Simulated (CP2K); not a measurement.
Te2Pd (Merenskyite):

```
Te Pd
1.0
     4.03650    0.00000    0.00000
    -2.01825    3.49571    0.00000
     0.00000    0.00000    5.12620
Te Pd
2 1
Direct
  0.66667 0.33333 0.75000
  0.33333 0.66667 0.25000
  0.00000 0.00000 0.00000
```

Base run:

| Item | Value |
| --- | --- |
| Program | CP2K 2026.2 |
| Functional | PBE |
| Potentials or basis | GTH_POTENTIALS Te GTH-BLYP-q6, Pd GTH-BLYP-q18; DZVP-MOLOPT-SR-GTH basis |
| Density cutoff | 6123 eV |
| k mesh | 8 × 8 × 5 |
| Occupations | fermi-dirac, width 0.05 eV |
| Spin | no spin polarisation |

Its results: band gap on the k mesh none (metal or under the smearing width); pressure 9.3 GPa; largest force 1.237 eV/Å.

Q: The run is repeated on the same cell with these changes: potentials or basis from GTH_POTENTIALS Te GTH-BLYP-q6, Pd GTH-BLYP-q18; DZVP-MOLOPT-SR-GTH basis to POTENTIAL_UZH Te GTH-PBE0-q6, Pd GTH-PBE0-q18; DZVP-MOLOPT-SR-GTH basis; potentials from Te GTH-BLYP-q6 of GTH_POTENTIALS, Pd GTH-BLYP-q18 of GTH_POTENTIALS to Te GTH-PBE0-q6 of POTENTIAL_UZH, Pd GTH-PBE0-q18 of POTENTIAL_UZH. What comes out?

A: Band gap on the k mesh none (metal or under the smearing width); pressure 8.4 GPa; largest force 1.183 eV/Å.

Caveats: the cell's inner coordinates are idealised or old, which leaves forces on the atoms; the basis of atomic orbitals isn't converged, which shifts pressures, moduli and gaps; the potentials were made for another functional, which shifts forces and pressure (some runs).

Timing: two timed runs behind this (PBE single point; inputs of 3 atoms) needed 23 s of wall time each, on one thread of Arm Neoverse V2. Launch command: `OMP_NUM_THREADS=1 cp2k.psmp -i te2pd_scf.inp -o te2pd_scf.out`. The hosts were shared with other jobs.
